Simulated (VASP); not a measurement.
SnS2 (Berndtite-2T) under changes of volume

One of the cells (22.880 Å³/atom); the others are scaled copies at fixed shape and fractional positions:

```xyz
3
Lattice="3.6631 0.0000 0.0000 -1.8316 3.1723 0.0000 0.0000 0.0000 5.9069" Properties=species:S:1:pos:R:3 pbc="T T T"
Sn    0.0000    0.0000    0.0000
S     1.8316    1.0574    4.4301
S     0.0000    2.1149    1.4767
```

- Program: VASP 6.6.1
- Functional: PBE
- Potentials or basis: VASP PAW PBE potentials, release 64 (Sn_d, S)
- Cutoff: 520 eV
- k mesh: 8 × 8 × 5
- Occupations: fermi-dirac, width 0.05 eV
- Spin: no spin polarisation

```tsv
volume (Å³/atom)	energy over the lowest point (meV/atom)	pressure (GPa)	gap on the mesh (eV)	largest force (eV/Å)
21.086	75.84	10.6	1.62	0.921
21.535	?	?	?	?
21.983	29.18	6.1	1.52	0.449
22.880	5.39	2.4	1.43	0.049
23.329	0.64	0.9	1.39	0.127
23.778	0.00	-0.5	1.34	0.289
```

Task: What does the run at 21.535 Å³/atom give?

Result: Energy over the lowest point 49.32 meV/atom; pressure 8.2 GPa; gap on the mesh 1.57 eV; largest force 0.675 eV/Å.

Worked out: A Birch-Murnaghan fit of order 3 (a polynomial in V^(-2/3)) to the other rows has its minimum at 23.63 Å³/atom with B0 = V·E''(V) = 72 GPa and B' = 4.7 at fixed shape and positions, which overstates the stiffness. It gives 49.30 meV/atom at 21.535 Å³/atom, against the run's 49.32, and -dE/dV = 8.3 GPa, against 8.2. A straight line through the other rows of the gap, of slope -2.3 eV per unit of ln V, gives 1.57 eV, against the run's 1.57.

Energies are extrapolated to zero smearing.

Caveats: spin-orbit coupling is left out, which moves the levels of the heavy elements; an odd mesh through Γ misses points on the zone boundary, where band edges often lie; this functional lacks dispersion, which binds the layers, so the pressure and a relaxed spacing across them are unreliable.

Timing: 6 timed runs behind this (PBE equation of state; inputs of 3 atoms) took 38 to 53 s of wall time each (median 41 s), on one MPI rank of Intel Xeon Platinum 8488C (Sapphire Rapids). Launch command: `mpirun -np 1 vasp_std > vasp.out`. The hosts were shared with other jobs, which can slow a run.
